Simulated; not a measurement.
## One structure, 3 elements: BN, BP, BAs

Plane-wave DFT with scalar-relativistic PAW potentials, cutoff 420 eV, Γ-centred meshes chosen by cell and gap, Gaussian smearing with energies taken to zero width. Every cell was relaxed (cell and atoms) in a run of its own, within the symmetry of its start. Functional: PBE.

All members share space group F-43m and the same sites; only the element on one set of sites changes (N, P, As). Members needn't be the stable form of their composition. Energies over the elements, where given, are against the elements' standard states in the same functional (H₂, N₂, O₂ and halogens uncorrected, Hg as a solid). The first member:

Space group F-43m (No. 216). a = 3.625 Å, b = 3.625 Å, c = 3.625 Å, α = 90.00°, β = 90.00°, γ = 90.00°
```csv
atom,site,symmetry,x,y,z
B,4a,-43m,0.0000,0.0000,0.0000
N,4c,-43m,0.2500,0.2500,0.2500
```

| compound | V (Å³/atom) | a (Å) | gap on mesh (eV) | energy over elements (eV/atom) |
| --- | --- | --- | --- | --- |
| BN | 5.95 | 3.625 | 4.46 | -1.174 |
| BAs | 13.90 | 4.809 | 1.20 | -0.027 |

Problem. Predict the member with P.

Solution. V (Å³/atom) 11.76, a (Å) 4.548, gap on mesh (eV) 1.25, energy over elements (eV/atom) -0.429. Interpolating linearly in period between N and As would give 9.93 Å³/atom (15.6 % too small) and a gap of 2.83 eV, with -0.601 eV/atom over the elements. Over the whole series the volume grows at each step down the group; the gap narrows; binding against the elements weakens. The p levels of the anion rise down the group and lift the valence band, the usual cause of such narrowing. Less electronegative, larger anions gain less from charge transfer and lattice energy, in line with the weaker binding.

Run times: 7 timed runs behind this (inputs of 2 to 12 atoms) took 0.82 to 16 s of wall time each (median 4 s), on 1 to 8 threads of various AMD EPYC and Intel Xeon processors (where recorded). Some hosts were shared with other jobs. The program was a development build.
